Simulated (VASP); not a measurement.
**MoP: single point with PBE+ULG+U**

The system is MoP.

```
CELL_PARAMETERS angstrom
3.20031 -0.00780 -0.04054
-1.60691 2.76967 0.01181
-0.04014 -0.00967 3.24373
ATOMIC_POSITIONS crystal
Mo 0.00000 0.00000 0.00000
P 0.33333 0.66667 0.50000
```

The cell isn't the ideal one: cell strained at random at fixed volume.

```
Program                : VASP 6.6.1
Task                   : single point
Functional             : PBE
Dispersion             : ULG
Potentials or basis    : VASP PAW PBE potentials, release 64 (Mo, P)
Cutoff                 : 500 eV
k mesh                 : 7 × 7 × 6
Occupations            : gaussian, width 0.05 eV
Spin                   : spin-orbit coupling, no magnetisation
Hubbard terms          : Mo d U = 5 eV, J = 0.9 eV
LDAUTYPE               : 1
Hund's J               : 0.9
Further INCAR settings : ALGO = Fast; EDIFF = 1e-07
```

| Quantity | Value |
| --- | --- |
| Pressure | 1.9 GPa |
| Largest force | 0.045 eV/Å |
| Valence electrons inside the program's atomic spheres | Mo 5.49; P 2.51 |
| Dispersion energy per atom | -0.140 eV |

Forces in eV/Å, atoms in the order of the input:
```
Mo   0.044  0.004  0.006
P   -0.044 -0.004 -0.006
```

Stress tensor (GPa, compression positive):
```
 3.67  0.65  4.54
 0.65  4.07  1.13
 4.54  1.13 -2.19
```

Run time: 4.7 min on 1 thread of Intel(R) Xeon(R) Platinum 8488C (Sapphire Rapids) (shared host), peak memory 0.36 GiB.

Caveat: the U is typed as a test and isn't derived for this compound.
